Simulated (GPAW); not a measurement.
# BPb12Cl3 in GPAW: the effect of molecule lifted by (A)

The system is BPb12Cl3, a slab with vacuum.

```
Pb B Cl
1.0
     6.98565    0.00000    0.00000
    -3.49282    6.04975    0.00000
     0.00000    0.00000   26.32876
Pb B Cl
12 1 3
Direct
  0.33333 0.16667 0.28524
  0.33333 0.66667 0.28524
  0.83333 0.16667 0.28524
  0.83333 0.66667 0.28524
  0.66667 0.33333 0.39356
  0.66667 0.83333 0.39356
  0.16667 0.33333 0.39356
  0.16667 0.83333 0.39356
  0.00000 0.50000 0.50188
  0.00000 0.00000 0.50188
  0.50000 0.50000 0.50188
  0.50000 0.00000 0.50188
  0.33698 0.08321 0.64829
  0.33698 0.08321 0.71476
  0.17394 0.16640 0.61506
  0.50000 0.00000 0.61506
```

The cell isn't the ideal one: BCl3 (upright) over a top site of the (1 1 1) slab of Pb, cut from the database cell, not relaxed.

Alike in all runs:

```yaml
Program: GPAW 26.7.0
Task: single point
Functional: PBE
Dispersion: D4
Potentials_or_basis: GPAW PAW data sets (gpaw-data 1.2.1)
Cutoff: 600 eV
Basis: pw
k_mesh: 3 × 3 × 1
Occupations: fermi-dirac, width 0.05 eV
Spin: no spin polarisation
```

Problem. One run gave: largest force 0.18 eV/Å; work function 3.77 eV. Which molecule lifted by (A) did it use?
A. -0.4
B. 0
C. 1
D. 0.5
E. 2.5

Solution. D.

```tsv
molecule lifted by (A)	largest force (eV/Å)	work function (eV)
0	0.75	3.54
2.5	0.09	4.04
0.5	0.18	3.77
-0.4	2.28	3.43
1	0.09	3.93
```

Time and hardware: 5 timed runs behind this (PBE+D4 single point; inputs of 16 atoms) needed 17 to 19 min of wall time each (median 18 min), on one thread of Intel Xeon Platinum 8259CL (Skylake/Cascade Lake). The hosts were shared, so the times are rough.
